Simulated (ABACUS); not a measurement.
Crystal: BaBrF.

```
Ba Br F
1.0
     4.50800    0.00000    0.00000
     0.00000    4.50800    0.00000
     0.00000    0.00000    7.44100
Ba Br F
2 2 2
Direct
  0.00000 0.50000 0.80890
  0.50000 0.00000 0.19110
  0.00000 0.50000 0.35030
  0.50000 0.00000 0.64970
  0.50000 0.50000 0.00000
  0.00000 0.00000 0.00000
```

- Program: ABACUS 3.10.1
- Task: single point
- Functional: PBEsol
- Potentials or basis: PseudoDojo NC SR 0.4.1 PBEsol standard
- Cutoff: 1143 eV
- Density cutoff: 4572 eV
- Basis: plane waves
- k mesh: 6 × 6 × 4
- Occupations: fermi-dirac, width 0.05 eV
- Spin: no spin polarisation

On this cell: pressure -1.0 GPa; largest force 0.032 eV/Å; band gap on the k mesh 4.75 eV, direct.

The same run follows on a disturbed copy (atoms moved at random, drawn with an rms of 0.05 Å):

```
CELL_PARAMETERS angstrom
4.50800 0.00000 0.00000
0.00000 4.50800 0.00000
0.00000 0.00000 7.44100
ATOMIC_POSITIONS crystal
Ba 0.99408 0.50135 0.80663
Ba 0.48884 0.00487 0.18929
Br 0.00069 0.51137 0.35250
Br 0.49461 0.99480 0.64741
F 0.48349 0.49941 0.00807
F 0.00550 0.00049 0.99581
```

Task: What changes?

Result: The energy moves by +4.1 meV/atom; pressure -0.9 GPa; largest force 0.275 eV/Å; band gap on the k mesh 4.71 eV, direct.

Forces on the atoms (eV/Å):
```
Ba  -0.022 -0.031  0.100
Ba   0.152 -0.037  0.073
Br  -0.093 -0.083 -0.016
Br   0.020  0.075  0.057
F    0.148  0.053 -0.226
F   -0.205  0.024  0.011
```

Stress tensor (GPa, compression positive):
```
-0.96  0.01  0.03
 0.01 -0.97 -0.14
 0.03 -0.14 -0.79
```

Caveats: this release of the barium file is off; spin-orbit coupling is left out, which moves the levels of the heavy elements.

A k mesh can miss the band edges.

Timing: of two timed runs behind this (PBEsol single point; inputs of 6 atoms), the shorter took 2.1 min of wall time and the longer 4.8 min, on 4 MPI ranks of Intel Xeon Platinum 8175M (Skylake/Cascade Lake). Launch command: `OMP_NUM_THREADS=1 mpirun -np 4 abacus > log`. The hosts were shared, so the times are rough.
